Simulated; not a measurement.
# CoPtO2 (P1): convergence with wavefunction cutoff

Aim: find how far wavefunction cutoff must go before the results for CoPtO2 settle, at PBEsol. This setting moves, with any that are tied to it; all else stays.

Program: an electronic-structure code. These are calculated values, not measurements. Logs are shortened: lines on timing, memory, paths and dates and some standing lists are left out, and cuts for length are marked.

### 1 The cell of the first run

The typed cell holds 4 atoms: a = 6.159 Å, b = 6.159 Å, c = 6.159 Å, α = 26.51°, β = 26.51°, γ = 26.51°.

The cell is a database's computed one.

The cell isn't the ideal one: atoms moved at random, drawn with an rms of 0.05 Å.

### 2 With wavefunction cutoff 200 eV

input.yaml

```yaml
crystal:
  lattice:
    - [1.4122699173, 0.8153744169, 5.9393891094]
    - [-1.4122699173, 0.8153744169, 5.9393891094]
    - [0.0, -1.6307488338, 5.9393891094]
  atoms:
    - { symbol: Pt, position: [-0.003123, -0.008481, 0.017939] }
    - { symbol: Co, position: [0.498211, 0.496543, 0.516482], spin: 2.0 }
    - { symbol: O, position: [0.104507, 0.110929, 0.117353] }
    - { symbol: O, position: [0.87229, 0.891035, 0.896858] }
hamiltonian:
  xc: pbesol
  pseudopotentials: { kind: paw }
magnetization:
  spin_polarized: true
kpoints:
  mp_grid: { grid: [8, 8, 8] }
scf:
  occupations: { method: gaussian, width: 0.1 }
output:
  forces: true
  stress: true
  eigenvalues: true
basis:
  ecutwfc: "200 eV"
```

Potentials or basis: built-in PAW.

Command:

```bash
$ dft run input.yaml --threads 2 --pin off --max-ram 5632MiB --backend cpu --events-out ev --progress --plain --runs-dir out
```

Standard output:

```text
Warning: basis.ecutwfc = 200 eV is below the records' recommended 420 eV, and the density's cutoff is lower with it unless basis.ecutrho_ratio is high enough to keep the records' density cutoff: compare with a run at a higher cutoff
Warning: RAYON_NUM_THREADS=2 ignored (pool sized by the plan → 2); use --threads N
basis.fft_grid_basis auto: the FFT boxes are laid along the combinations [[1, 0, -1], [0, 1, -1], [0, 0, 1]] of the cell's own vectors, 2.825, 2.825 and 6.159 Å long. The dense box has 15×15×30 points. Along the cell's own vectors, as sized, it would have 30×30×30, 4.00 times as many. basis.fft_grid_basis: typed keeps the cell's own vectors: state it where this run's energies or levels are differenced outside the engine with another run's, or held beside a run that keeps those vectors.
Engine: dft, aarch64-unknown-linux-gnu
Pseudopotentials: kind: paw
Pseudopotential: Pt, paw, valence charge 18, recommended cutoff 420 eV (normal), Pt.paw
Pseudopotential: Co, paw, valence charge 17, recommended cutoff 420 eV (normal), Co.paw
Pseudopotential: O, paw, valence charge 6, recommended cutoff 420 eV (normal), O.paw
Functional definition: PBEsol
  exchange = pbesol_x
  correlation = pbesol_c
Crystal: 4 atoms, lattice volume = 41.036 Å³
Basis set: ecut = 200 eV, 277 PW (Γ), FFT grids on a1−a3, a2−a3, a3, exchange–correlation on 30×30×60 points (8 copies of the dense FFT grid, shifted against one another)
Bands: 30, of which v1, the nominal top of the filled ones, is band 24 counted from 1 (23 counted from 0)
Symmetry: 1 space group operations
Space group: P1 (ITA 1), of the structure as read, at distance tolerance 3.4e-5 Å
Magnetic group: BNS 1.1 (UNI 1), of the structure as read, at distance tolerance 3.4e-5 Å
k-points: 260 of 512 (time reversal used)
Non-local potential: Pt, projectors of the file, l = 0: 3, l = 1: 2, l = 2: 2, l = 3: 1
Non-local potential: Co, projectors of the file, l = 0: 3, l = 1: 2, l = 2: 3, l = 3: 1
Non-local potential: O, projectors of the file, l = 0: 2, l = 1: 2, l = 2: 1
PAW form: soft (Blöchl's): semilocal exchange-correlation on the pseudo side does not see the compensation charge
PAW frozen core: Pt, regenerated for the run's functional, and the local potential with it (the file was generated under x = pbe(κ = 0.804, μ = 0.2195149727645171), c = pbe(β = 0.06672455060314922))
PAW frozen core: Co, regenerated for the run's functional, and the local potential with it (the file was generated under x = pbe(κ = 0.804, μ = 0.2195149727645171), c = pbe(β = 0.06672455060314922))
PAW frozen core: O, regenerated for the run's functional, and the local potential with it (the file was generated under x = pbe(κ = 0.804, μ = 0.2195149727645171), c = pbe(β = 0.06672455060314922))
PAW one-centre angular grid: Pt, 590 points (default); XC on 64 Gauss nodes
PAW one-centre angular grid: Co, 590 points (default); XC on 64 Gauss nodes
PAW one-centre angular grid: O, 110 points (default); XC on 64 Gauss nodes
Initial density: superposition of atomic densities (chi_scale 0.1, normalization cell, long waves kept (reshape's long-wave potential 0.28 eV rms))
[... 25 lines left out ...]
SCF converged after 16 iterations
Magnetization: -0.0000 μB (23.5000 up, 23.5000 down)
Absolute magnetization: 0.0000 μB (∫|ρ↑−ρ↓|, with the PAW one-centre terms)
Spin contamination: 0.0000 ħ² per cell (⟨S²⟩ above its minimum at these occupations)
Per-site moments (μB) at R_I (Å): [(-1.711724535036899e-5, 0.7998973737515224), (5.080542036529104e-7, 0.7551118821649581), (-4.174726125558747e-7, 0.7969537523925168), (-1.5686878149140068e-7, 0.7551118821649581)]
Free energy (F): -18553.310409 eV
Harris-Foulkes:  -18553.310409 eV  (|F-HF|=1.24e-10)
Internal energy: -18553.300149 eV  (E = F + TS)
E sigma→0 (E₀):  -18553.305279 eV
Entropy (-TS):   -0.010260 eV (-2.565 meV/atom)
Fermi energy:    15.945424 eV
--- Per-component energies (eV) ---
  E_band       = -525.812740
  E_kinetic    = 1511.253239
  E_local      = -5643.314191  (includes V_loc(G=0)·N_el)
  E_nonlocal   = 748.381949
  E_hartree    = 2249.523159
  E_xc         = -574.620866
  E_vxc        = -708.202056  (∫ρ·V_xc dr)
  E_paw        = -11128.875675  (= ΣΔE_a)
  E_vpaw       = -932.991190  (= ΣTr[D̂ρ^β])
  E_aug_tail   = 0.013585  (compensation charges beyond the density's cutoff)
  E_ewald      = -5716.207325
  E_core_change = 0.545976  (= ΣΔE_core)
  E_smearing   = -0.010260  (= −TS)
  E_closure    = 0.000000  (closes the sum)
  Σ components = -18553.310409   (vs F -18553.310409, Δ=0.00e0)
--- Forces (eV/Å), atoms counted from 1 ---
  atom   1  Pt    -0.15718648     0.11817007    -2.39568432
  atom   2  Co    -1.25341238     0.66142267    -4.34156909
  atom   3  O      0.41030690    -0.51607181     0.53324319
  atom   4  O      1.00030186    -0.26351996     6.20416818
  max |Σ_I F_I| component: 1.58e-4 eV/Å
--- Stress (GPa, compression-positive) ---
       26.634973      -1.695745       1.574106
       -1.695745      28.262609       1.251315
        1.574106       1.251315      36.665896
  P = ⅓ Tr σ = 30.5212 GPa (305.212 kbar)
--- Band table (eV; the first three rows and the last of 520) ---
  k-point 0 ↑: bands = ["-85.5194", "-80.4125", "-44.9604", "-44.9378", "-44.8840", "-38.9365", "-38.1441", "-38.1429", "-6.2671", "-4.5679", "6.3340", "8.9492", "9.2690", "9.2856", "11.6764", "12.6986", "12.7294", "12.8501", "12.9088", "13.6476", "13.6932", "14.1575", "14.2127", "14.2748", "18.3964", "18.4223", "19.0640", "21.7245", "25.7336", "28.4241"]
  k-point 1 ↑: bands = ["-85.4741", "-80.0841", "-44.8190", "-44.8085", "-44.6659", "-38.8925", "-38.0939", "-38.0631", "-6.0770", "-4.5167", "6.6712", "9.0738", "9.4978", "9.5222", "11.9782", "12.2611", "12.5043", "12.7925", "13.3027", "13.7519", "13.9909", "14.3996", "14.5137", "14.7137", "17.9381", "18.3028", "19.5682", "22.6399", "26.2231", "29.1657"]
  k-point 2 ↑: bands = ["-85.4491", "-79.8745", "-44.7545", "-44.6760", "-44.5389", "-38.8176", "-38.0890", "-38.0858", "-5.6211", "-4.4574", "7.3038", "8.7047", "9.9062", "10.0909", "11.1018", "11.7499", "11.9090", "13.0469", "13.7118", "14.2173", "14.5855", "14.6411", "14.8781", "15.3340", "17.2773", "17.9874", "19.9445", "24.6044", "27.2650", "29.7698"]
  k-point 259 ↓: bands = ["-85.4708", "-80.0356", "-44.8267", "-44.8035", "-44.5615", "-38.7936", "-38.0884", "-38.0871", "-5.9994", "-4.8822", "8.2469", "8.8380", "9.4730", "9.5116", "9.7686", "12.1051", "12.1448", "12.8334", "12.8340", "14.2306", "14.2745", "15.0277", "15.9051", "15.9190", "17.9006", "17.9302", "20.1108", "20.7426", "25.2377", "28.3948"]
```

Wall time 30 s (2 threads of Arm Neoverse V1, shared host); peak memory 0.51 GiB.

What came out:

- Free energy: -18553.3104 eV
- Pressure: 30.5 GPa
- Largest force: 6.290 eV/Å
- Band gap on the k mesh: none (metal or under the smearing width)
- Net moment: 0.00 μB per cell
- Absolute moment: 0.00 μB per cell

### 3 With wavefunction cutoff 250 eV

Edit input.yaml of step 2 so:

```diff
@@ -24,2 +24,2 @@
 basis:
-  ecutwfc: "200 eV"
+  ecutwfc: "250 eV"
```

Potentials or basis: built-in PAW.

Command:

```bash
$ dft run input.yaml --threads 2 --pin off --max-ram 5632MiB --backend cpu --events-out ev --progress --plain --runs-dir out
```

It took 46 s on 2 threads of Arm Neoverse V1, shared host; peak memory 0.56 GiB.

What came out:

```
Free energy            : -18587.9472 eV
Pressure               : -10.0 GPa
Largest force          : 2.859 eV/Å
Band gap on the k mesh : none (metal or under the smearing width)
Net moment             : 0.00 μB per cell
Absolute moment        : 0.00 μB per cell
```

### 4 With wavefunction cutoff 300 eV

Edit input.yaml of step 3 so:

```diff
@@ -24,2 +24,2 @@
 basis:
-  ecutwfc: "250 eV"
+  ecutwfc: "300 eV"
```

Command:

```bash
$ dft run input.yaml --threads 2 --pin off --max-ram 5632MiB --backend cpu --events-out ev --progress --plain --runs-dir out
```

Run time: 46 s. Hardware: 2 threads of Arm Neoverse V1, shared host; peak memory 0.55 GiB.

What came out:

```yaml
Free_energy: -18595.1705 eV
Pressure: -5.8 GPa
Largest_force: 2.183 eV/Å
Band_gap_on_the_k_mesh: none (metal or under the smearing width)
Net_moment: 0.00 μB per cell
Absolute_moment: 0.00 μB per cell
```

### 5 With wavefunction cutoff 350 eV

Edit input.yaml of step 4 so:

```diff
@@ -24,2 +24,2 @@
 basis:
-  ecutwfc: "300 eV"
+  ecutwfc: "350 eV"
```

Command:

```bash
$ dft run input.yaml --threads 2 --pin off --max-ram 5632MiB --backend cpu --events-out ev --progress --plain --runs-dir out
```

It took 64 s on 2 threads of Arm Neoverse V1, shared host; peak memory 0.61 GiB.

Results:

```
Free energy            : -18596.5919 eV
Pressure               : -3.4 GPa
Largest force          : 2.287 eV/Å
Band gap on the k mesh : none (metal or under the smearing width)
Net moment             : 0.00 μB per cell
Absolute moment        : 0.00 μB per cell
```

### 6 With wavefunction cutoff 400 eV

Edit input.yaml of step 5 so:

```diff
@@ -24,2 +24,2 @@
 basis:
-  ecutwfc: "350 eV"
+  ecutwfc: "400 eV"
```

Potentials or basis: built-in PAW.

Command:

```bash
$ dft run input.yaml --threads 2 --pin off --max-ram 5632MiB --backend cpu --events-out ev --progress --plain --runs-dir out
```

It took 71 s on 2 threads of Arm Neoverse V1, shared host; peak memory 0.67 GiB.

The run converged. Its results:

```
Free energy            : -18596.8350 eV
Pressure               : -3.3 GPa
Largest force          : 2.327 eV/Å
Band gap on the k mesh : none (metal or under the smearing width)
Net moment             : 0.00 μB per cell
Absolute moment        : 0.00 μB per cell
```

### 7 With wavefunction cutoff 450 eV

Edit input.yaml of step 6 so:

```diff
@@ -24,2 +24,2 @@
 basis:
-  ecutwfc: "400 eV"
+  ecutwfc: "450 eV"
```

Command:

```bash
$ dft run input.yaml --threads 2 --pin off --max-ram 5632MiB --backend cpu --events-out ev --progress --plain --runs-dir out
```

Run time: 81 s. Hardware: 2 threads of Arm Neoverse V1, shared host; peak memory 0.73 GiB.

Results (log left out):

```yaml
Free_energy: -18596.8681 eV
Pressure: -3.3 GPa
Largest_force: 2.325 eV/Å
Band_gap_on_the_k_mesh: none (metal or under the smearing width)
Net_moment: 0.00 μB per cell
Absolute_moment: 0.00 μB per cell
```

### 8 With wavefunction cutoff 500 eV

Edit input.yaml of step 7 so:

```diff
@@ -24,2 +24,2 @@
 basis:
-  ecutwfc: "450 eV"
+  ecutwfc: "500 eV"
```

Command:

```bash
$ dft run input.yaml --threads 2 --pin off --max-ram 5632MiB --backend cpu --events-out ev --progress --plain --runs-dir out
```

Run time: 90 s. Hardware: 2 threads of Arm Neoverse V1, shared host; peak memory 0.8 GiB.

The run converged. Its results:

```
Free energy            : -18596.8727 eV
Pressure               : -3.3 GPa
Largest force          : 2.324 eV/Å
Band gap on the k mesh : none (metal or under the smearing width)
Net moment             : 0.00 μB per cell
Absolute moment        : 0.00 μB per cell
```

### 9 With wavefunction cutoff 600 eV

Edit input.yaml of step 8 so:

```diff
@@ -24,2 +24,2 @@
 basis:
-  ecutwfc: "500 eV"
+  ecutwfc: "600 eV"
```

Potentials or basis: built-in PAW.

Command:

```bash
$ dft run input.yaml --threads 2 --pin off --max-ram 5632MiB --backend cpu --events-out ev --progress --plain --runs-dir out
```

It took 1.8 min on 2 threads of Arm Neoverse V1, shared host; peak memory 0.95 GiB.

Results (log left out):

| Property | Result |
| --- | --- |
| Free energy | -18596.8751 eV |
| Pressure | -3.3 GPa |
| Largest force | 2.322 eV/Å |
| Band gap on the k mesh | none (metal or under the smearing width) |
| Net moment | 0.00 μB per cell |
| Absolute moment | 0.00 μB per cell |

### 10 With wavefunction cutoff 800 eV

Edit input.yaml of step 9 so:

```diff
@@ -24,2 +24,2 @@
 basis:
-  ecutwfc: "600 eV"
+  ecutwfc: "800 eV"
```

Command:

```bash
$ dft run input.yaml --threads 2 --pin off --max-ram 5632MiB --backend cpu --events-out ev --progress --plain --runs-dir out
```

Run time: 2.9 min. Hardware: 2 threads of Arm Neoverse V1, shared host; peak memory 1.3 GiB.

Results (log left out):

| Property | Result |
| --- | --- |
| Free energy | -18596.8775 eV |
| Pressure | -3.4 GPa |
| Largest force | 2.321 eV/Å |
| Band gap on the k mesh | none (metal or under the smearing width) |
| Net moment | 0.00 μB per cell |
| Absolute moment | 0.00 μB per cell |

### 11 Summary

```tsv
wavefunction cutoff	energy less the tightest run, at zero smearing (meV/atom)	pressure (GPa)	largest force (eV/Å)	SCF cycles	CPU time (s)	peak memory (GiB)
200 eV	10892.22	30.52	6.290	16	59	0.51
250 eV	2232.58	-10.01	2.859	20	91	0.56
300 eV	426.74	-5.75	2.183	18	91	0.55
350 eV	71.40	-3.45	2.287	19	130	0.61
400 eV	10.62	-3.29	2.327	19	140	0.67
450 eV	2.35	-3.33	2.325	18	160	0.73
500 eV	1.19	-3.33	2.324	18	180	0.8
600 eV	0.59	-3.34	2.322	18	210	0.95
800 eV	0.00	-3.35	2.321	19	350	1.3
```

Against the tightest run, the energy stays within 1 meV/atom from 600 eV on; the pressure stays within 0.1 GPa from 350 eV on; the largest force stays within 0.005 eV/Å from 450 eV on. The tightest run that finished is the yardstick and may itself not be fully converged.

Caveats: the starting moments collapsed, and a magnetic state may lie lower; semilocal functionals often make such compounds metallic where correlation or magnetic order opens a gap, which also shifts bond lengths; the PAW data sets come from PBE, with cores solved anew for the run's functional, which leaves a small shift of forces and pressure; the starting moments weren't kept.
